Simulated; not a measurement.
Cu3Pd:

```xyz
4
Lattice="3.6900 0.0000 0.0000 0.0000 3.6900 0.0000 0.0000 0.0000 3.6900" Properties=species:S:1:pos:R:3 pbc="T T T"
Pd    0.0000    0.0000    0.0000
Cu    1.8450    1.8450    0.0000
Cu    1.8450    0.0000    1.8450
Cu    0.0000    1.8450    1.8450
```

* Program: an electronic-structure code
* Task: relaxation of cell and atoms
* Functional: PBEsol
* Potentials or basis: all-electron LAPW, scalar-relativistic
* Basis error allowed: 0.002 eV/atom
* k mesh: 7 × 7 × 7
* Occupations: fermi-dirac, width 0.05 eV
* Spin: no spin polarisation

At the start: volume 12.56 Å³/atom.

**Question.** How do energy, volume and symmetry change on relaxing?

**Answer.** Over 5 steps the energy falls by 5.2 meV/atom and the volume is 12.21 Å³/atom (-2.8 %); space group Pm-3m (No. 221, to 0.05 Å).

The path:
| step | energy change (eV) | largest force (eV/Å) | volume (Å³) |
| --- | --- | --- | --- |
| 1 | 0.0000 | 0.0000 | 50.24 |
| 2 | -0.0197 | 0.0000 | 49.17 |
| 3 | -0.0208 | 0.0000 | 48.83 |
| 4 | -0.0209 | 0.0000 | 48.85 |
| 5 | -0.0209 | 0.0000 | 48.85 |

Final structure:
```
Pd Cu
1.0
     3.65548    0.00000    0.00000
     0.00000    3.65548    0.00000
     0.00000    0.00000    3.65548
Pd Cu
1 3
Direct
  0.00000 0.00000 0.00000
  0.50000 0.50000 0.00000
  0.50000 0.00000 0.50000
  0.00000 0.50000 0.50000
```

The PBEsol cell relaxation behind this (4 atoms in its input) needed 31 s on 2 threads of Arm Neoverse V2, with a peak memory of 0.41 GiB. Launch command: `dft run input.yaml --threads 2 --pin off --max-ram 8192MiB --backend cpu --events-out ev --progress --plain --runs-dir out`. The host was shared, and the program was a development build.
